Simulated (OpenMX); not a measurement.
# ScB2 (P6/mmm) in OpenMX: reference runs

How does ScB2 come out in PBE? The cell is run as given and disturbed.

Everything below comes from runs of OpenMX 3.8.5. Logs are shortened: lines on timing, memory, paths and dates and some standing lists are left out, and cuts for length are marked.

## (1) The structure

Symmetry: P6/mmm, No. 191, hexagonal system. Conventional cell: a = 3.150 Å, b = 3.150 Å, c = 3.520 Å, α = 90.00°, β = 90.00°, γ = 120.00°. Around Sc (site symmetry 6/mmm) lie 12 B at 2.53 Å. Around B (site symmetry -6m2) lie 3 B at 1.82 Å.

## (2) Single point, PBE

Contents of ScB2.dat:

```
System.CurrrentDirectory             ./
System.Name                          ScB2
DATA.PATH                            ./DFT_DATA13
level.of.stdout                      1
level.of.fileout                     0
Species.Number                       2
<Definition.of.Atomic.Species
  Sc  Sc7.0-s3p2d2           Sc_PBE13
  B   B7.0-s2p2d1            B_PBE13
Definition.of.Atomic.Species>

Atoms.Number                         3
Atoms.SpeciesAndCoordinates.Unit     FRAC
<Atoms.SpeciesAndCoordinates
    1  Sc    0.0000000000    0.0000000000    0.0000000000   5.500  5.500
    2  B     0.6666666667    0.3333333333    0.5000000000   1.500  1.500
    3  B     0.3333333333    0.6666666667    0.5000000000   1.500  1.500
Atoms.SpeciesAndCoordinates>

Atoms.UnitVectors.Unit               Ang
<Atoms.UnitVectors
     3.1500000000    0.0000000000    0.0000000000
    -1.5750000000    2.7279800219    0.0000000000
     0.0000000000    0.0000000000    3.5200000000
Atoms.UnitVectors>

scf.XcType                           GGA-PBE
scf.SpinPolarization                 off
scf.ElectronicTemperature            580.226
scf.energycutoff                     400.0
scf.maxIter                          100
scf.EigenvalueSolver                 band
scf.Kgrid                            11 11 9
scf.Mixing.Type                      rmm-diisk
scf.Init.Mixing.Weight               0.05
scf.Min.Mixing.Weight                0.001
scf.Max.Mixing.Weight                0.3
scf.Mixing.History                   25
scf.Mixing.StartPulay                8
scf.criterion                        1.0e-8
scf.stress.tensor                    on
MD.Type                              nomd
```

Potentials or basis: OpenMX 2013 PBE set, Sc7.0-s3p2d2, B7.0-s2p2d1, grid cutoff 400 Ry.

Run with:

```console
$ openmx ScB2.dat -nt 1 > ScB2.std
```

ScB2.out:

```text
Required cutoff energy (Ryd) for 3D-grids = 400.0000
      Used cutoff energy (Ryd) for 3D-grids = 380.2942, 380.2942, 393.4734
  Num. of grids of a-, b-, and c-axes = 32, 32, 42

  Num.Grid1.    32
  Num.Grid2.    32
  Num.Grid3.    42

  Cell_Volume =    204.122514727985 (Bohr^3)
  GridVol     =      0.004746152221 (Bohr^3)
  Cell vectors (bohr) of the grid cell (gtv)
    gtv_a =  0.186019902001,  0.000000000000,  0.000000000000
    gtv_b = -0.093009951000,  0.161097960741,  0.000000000000
    gtv_c =  0.000000000000,  0.000000000000,  0.158377035233
    |gtv_a| =  0.186019902001
    |gtv_b| =  0.186019902000
    |gtv_c| =  0.158377035233

***********************************************************

***********************************************************
                  SCF history at MD= 1
***********************************************************

   SCF=   1  NormRD=  1.000000000000  Uele= -15.618626464918
   SCF=   2  NormRD=  1.259834284901  Uele= -15.667087805208
   SCF=   3  NormRD=  1.209022792357  Uele= -15.680672406340
   SCF=   4  NormRD=  0.591342390528  Uele= -15.849553649860
   SCF=   5  NormRD=  0.282356410123  Uele= -15.918414160200
   SCF=   6  NormRD=  0.184101868198  Uele= -15.909797996920
   SCF=   7  NormRD=  0.124412544129  Uele= -15.893348202555
   SCF=   8  NormRD=  0.084680530935  Uele= -15.881122584495
   SCF=   9  NormRD=  0.007003164417  Uele= -15.857768996189
   SCF=  10  NormRD=  0.006795940396  Uele= -15.862013017378
   SCF=  11  NormRD=  0.000183988562  Uele= -15.859827080853
   SCF=  12  NormRD=  0.000019176049  Uele= -15.859829319877
   SCF=  13  NormRD=  0.000000772539  Uele= -15.859828272878
   SCF=  14  NormRD=  0.000000073513  Uele= -15.859828396439
   SCF=  15  NormRD=  0.000000015276  Uele= -15.859828375505
   SCF=  16  NormRD=  0.000000000919  Uele= -15.859828374096

***********************************************************
        Total energy (Hartree) at MD = 1
***********************************************************

  Uele.        -15.859828374096

  Ukin.         21.965977546833
  UH0.        -896.315136954792
  UH1.           0.023699497559
  Una.         -30.304425079431
  Unl.           3.885583629916
  Uxc0.         -4.693796734069
  Uxc1.         -4.693796734069
  Ucore.       856.915652020594
  Uhub.          0.000000000000
  Ucs.           0.000000000000
  Uzs.           0.000000000000
  Uzo.           0.000000000000
  Uef.           0.000000000000
  UvdW           0.000000000000
  Utot.        -53.216242807459

  Note:
[... 19 lines left out ...]
  (see also PRB 72, 045121(2005) for the energy contributions)

  Chemical potential (Hartree)      -0.289258764827

***********************************************************
           Eigenvalues (Hartree) of SCF KS-eq.
***********************************************************

   Chemical Potential (Hatree) =  -0.28925876482740
   Number of States            =  16.99999999999998
   Eigenvalues
              Up-spin           Down-spin

   kloop=0
   k1=  -0.45454 k2=  -0.45455 k3=  -0.44444

    1   -2.06238658309374  -2.06238658309374
    2   -1.28965069026193  -1.28965069026193
    3   -1.28572539437106  -1.28572539437106
    4   -1.27671448101975  -1.27671448101975
    5   -0.58977035910206  -0.58977035910206
    6   -0.51901089768395  -0.51901089768395
    7   -0.40701264827059  -0.40701264827059
    8   -0.36272408609702  -0.36272408609702
    9   -0.35252841583734  -0.35252841583734
   10   -0.13530189346107  -0.13530189346107
   11   -0.09938645327225  -0.09938645327225
   12   -0.08202320857167  -0.08202320857167
   13   -0.07164940768245  -0.07164940768245
   14   -0.04292599318911  -0.04292599318911
   15   -0.01837912414821  -0.01837912414821
   [... 30 higher levels ...]

   kloop=1
   k1=  -0.45454 k2=  -0.45455 k3=  -0.33333

    1   -2.06244000614552  -2.06244000614552
    2   -1.28988608405994  -1.28988608405994
    3   -1.28464966785572  -1.28464966785572
    4   -1.27701257775467  -1.27701257775467
    5   -0.58563195993736  -0.58563195993736
    6   -0.53158093382614  -0.53158093382614
    7   -0.40333901702410  -0.40333901702410
    8   -0.35354148006144  -0.35354148006144
    9   -0.34441431925649  -0.34441431925649
   10   -0.15461693816085  -0.15461693816085
   11   -0.10557512195650  -0.10557512195650
   12   -0.09898366973617  -0.09898366973617
   13   -0.06107551879108  -0.06107551879108
   14   -0.05294335693518  -0.05294335693518
   15    0.00756260185453   0.00756260185453
   [... 30 higher levels ...]

   [... 542 further k-points ...]

   kloop=544
   k1=   0.00000 k2=  -0.00000 k3=   0.00000

    1   -2.06521742425233  -2.06521742425233
    2   -1.28445903056366  -1.28445903056366
    3   -1.27230025978869  -1.27230025978869
    4   -1.27227110564931  -1.27227110564931
    5   -0.71704109267231  -0.71704109267231
    6   -0.34818426159108  -0.34818426159108
    7   -0.32450546354825  -0.32450546354825
    8   -0.32429533202827  -0.32429533202827
    9   -0.30691435422652  -0.30691435422652
   10   -0.14253264820591  -0.14253264820591
   11   -0.14245221400780  -0.14245221400780
   12   -0.11375163876107  -0.11375163876107
   13   -0.11335574902246  -0.11335574902246
   14   -0.04604285738084  -0.04604285738084
   15   -0.04603629654694  -0.04603629654694
   [... 30 higher levels ...]

***********************************************************
                   Mulliken populations
***********************************************************

  Total spin moment (muB)   0.000000000

                    Up spin      Down spin     Sum           Diff
      1   Sc      5.567340496  5.567340496  11.134680992   0.000000000
      2    B      1.466329752  1.466329752   2.932659504   0.000000000
      3    B      1.466329752  1.466329752   2.932659504   0.000000000

 Sum of MulP: up   =     8.50000 down          =     8.50000
              total=    17.00000 ideal(neutral)=    17.00000

  Decomposed Mulliken populations

    1   Sc          Up spin      Down spin     Sum           Diff
            multiple
  s           0    1.003888161  1.003888161   2.007776322   0.000000000
   sum over m      1.003888161  1.003888161   2.007776322   0.000000000
  s           1    0.241011664  0.241011664   0.482023327   0.000000000
   sum over m      0.241011664  0.241011664   0.482023327   0.000000000
  s           2    0.010754134  0.010754134   0.021508268   0.000000000
   sum over m      0.010754134  0.010754134   0.021508268   0.000000000
   sum over m+mul  1.255653959  1.255653959   2.511307917   0.000000000
  px          0    1.001955814  1.001955814   2.003911628   0.000000000
  py          0    1.001976725  1.001976725   2.003953450   0.000000000
  pz          0    1.003101623  1.003101623   2.006203247   0.000000000
   sum over m      3.007034162  3.007034162   6.014068324   0.000000000
  px          1    0.113594314  0.113594314   0.227188628   0.000000000
  py          1    0.113735583  0.113735583   0.227471166   0.000000000
  pz          1    0.148669017  0.148669017   0.297338034   0.000000000
   sum over m      0.375998914  0.375998914   0.751997828   0.000000000
   sum over m+mul  3.383033076  3.383033076   6.766066153   0.000000000
  d3z^2-r^2   0    0.111826677  0.111826677   0.223653354   0.000000000
  dx^2-y^2    0    0.180586701  0.180586701   0.361173402   0.000000000
  dxy         0    0.181128257  0.181128257   0.362256515   0.000000000
  dxz         0    0.207267670  0.207267670   0.414535340   0.000000000
  dyz         0    0.207242904  0.207242904   0.414485808   0.000000000
   sum over m      0.888052209  0.888052209   1.776104419   0.000000000
  d3z^2-r^2   1    0.003074301  0.003074301   0.006148602   0.000000000
  dx^2-y^2    1    0.006088543  0.006088543   0.012177086   0.000000000
  dxy         1    0.006128069  0.006128069   0.012256137   0.000000000
  dxz         1    0.012654911  0.012654911   0.025309821   0.000000000
  dyz         1    0.012655429  0.012655429   0.025310857   0.000000000
   sum over m      0.040601252  0.040601252   0.081202504   0.000000000
   sum over m+mul  0.928653461  0.928653461   1.857306923   0.000000000

    2    B          Up spin      Down spin     Sum           Diff
            multiple
  s           0    0.426391687  0.426391687   0.852783374   0.000000000
   sum over m      0.426391687  0.426391687   0.852783374   0.000000000
  s           1   -0.003237767 -0.003237767  -0.006475533   0.000000000
   sum over m     -0.003237767 -0.003237767  -0.006475533   0.000000000
   sum over m+mul  0.423153920  0.423153920   0.846307841   0.000000000
  px          0    0.354695271  0.354695271   0.709390541   0.000000000
  py          0    0.354515703  0.354515703   0.709031407   0.000000000
  pz          0    0.321956604  0.321956604   0.643913208   0.000000000
   sum over m      1.031167578  1.031167578   2.062335156   0.000000000
  px          1   -0.010058348 -0.010058348  -0.020116695   0.000000000
  py          1   -0.010108519 -0.010108519  -0.020217038   0.000000000
  pz          1   -0.016965208 -0.016965208  -0.033930417   0.000000000
   sum over m     -0.037132075 -0.037132075  -0.074264150   0.000000000
   sum over m+mul  0.994035503  0.994035503   1.988071006   0.000000000
  d3z^2-r^2   0    0.005843266  0.005843266   0.011686532   0.000000000
  dx^2-y^2    0    0.013154256  0.013154256   0.026308512   0.000000000
  dxy         0    0.013154271  0.013154271   0.026308541   0.000000000
  dxz         0    0.008496735  0.008496735   0.016993470   0.000000000
  dyz         0    0.008491802  0.008491802   0.016983603   0.000000000
   sum over m      0.049140329  0.049140329   0.098280657   0.000000000
   sum over m+mul  0.049140329  0.049140329   0.098280657   0.000000000

    3    B          Up spin      Down spin     Sum           Diff
            multiple
  s           0    0.426391687  0.426391687   0.852783374   0.000000000
   sum over m      0.426391687  0.426391687   0.852783374   0.000000000
  s           1   -0.003237767 -0.003237767  -0.006475533   0.000000000
   sum over m     -0.003237767 -0.003237767  -0.006475533   0.000000000
   sum over m+mul  0.423153920  0.423153920   0.846307841   0.000000000
  px          0    0.354695271  0.354695271   0.709390541   0.000000000
  py          0    0.354515703  0.354515703   0.709031407   0.000000000
  pz          0    0.321956604  0.321956604   0.643913208   0.000000000
   sum over m      1.031167578  1.031167578   2.062335156   0.000000000
  px          1   -0.010058348 -0.010058348  -0.020116695   0.000000000
  py          1   -0.010108519 -0.010108519  -0.020217038   0.000000000
  pz          1   -0.016965208 -0.016965208  -0.033930417   0.000000000
   sum over m     -0.037132075 -0.037132075  -0.074264150   0.000000000
   sum over m+mul  0.994035503  0.994035503   1.988071006   0.000000000
  d3z^2-r^2   0    0.005843266  0.005843266   0.011686532   0.000000000
  dx^2-y^2    0    0.013154256  0.013154256   0.026308512   0.000000000
  dxy         0    0.013154271  0.013154271   0.026308541   0.000000000
  dxz         0    0.008496735  0.008496735   0.016993470   0.000000000
  dyz         0    0.008491802  0.008491802   0.016983603   0.000000000
   sum over m      0.049140329  0.049140329   0.098280657   0.000000000
   sum over m+mul  0.049140329  0.049140329   0.098280657   0.000000000

***********************************************************
       xyz-coordinates (Ang) and forces (Hartree/Bohr)
***********************************************************

<coordinates.forces
  3
    1    Sc     0.00000   0.00000   0.00000   0.000000000047  0.000000000000  0.000000000000
    2     B     1.57500   0.90933   1.76000   0.000015640548  0.000140229667 -0.000000001438
    3     B    -0.00000   1.81865   1.76000  -0.000015640595 -0.000140229667  0.000000001438
coordinates.forces>

***********************************************************
       Fractional coordinates of the final structure
***********************************************************

     1     Sc     0.00000000000000   0.00000000000000   0.00000000000000
     2      B     0.66666666670000   0.33333333330000   0.50000000000000
     3      B     0.33333333330000   0.66666666670000   0.50000000000000
```

Run time: 3.4 min. Hardware: 1 thread of Arm Neoverse V1, shared host; peak memory 0.87 GiB.

Results:

```
Free energy            : -1448.0948 eV
Pressure               : -0.8 GPa
Largest force          : 0.007 eV/Å
Band gap on the k mesh : none (metal or under the smearing width)
```

Forces in eV/Å, atoms in the order of the input:
```
Sc   0.000  0.000  0.000
B    0.001  0.007  0.000
B   -0.001 -0.007  0.000
```

Levels at points of the mesh, in eV from the Fermi level:
| k point | band 4 | band 5 | band 6 | band 7 | band 8 | band 9 | band 10 | band 11 | band 12 | band 13 |
| --- | --- | --- | --- | --- | --- | --- | --- | --- | --- | --- |
| (0.00, 0.00, 0.00) | -26.75 | -11.64 | -1.60 | -0.96 | -0.95 | -0.48 | 3.99 | 3.99 | 4.78 | 4.79 |

Caveat: the basis of atomic orbitals isn't converged, which shifts pressures, moduli and gaps.

(Continued in part 2 of 2.)
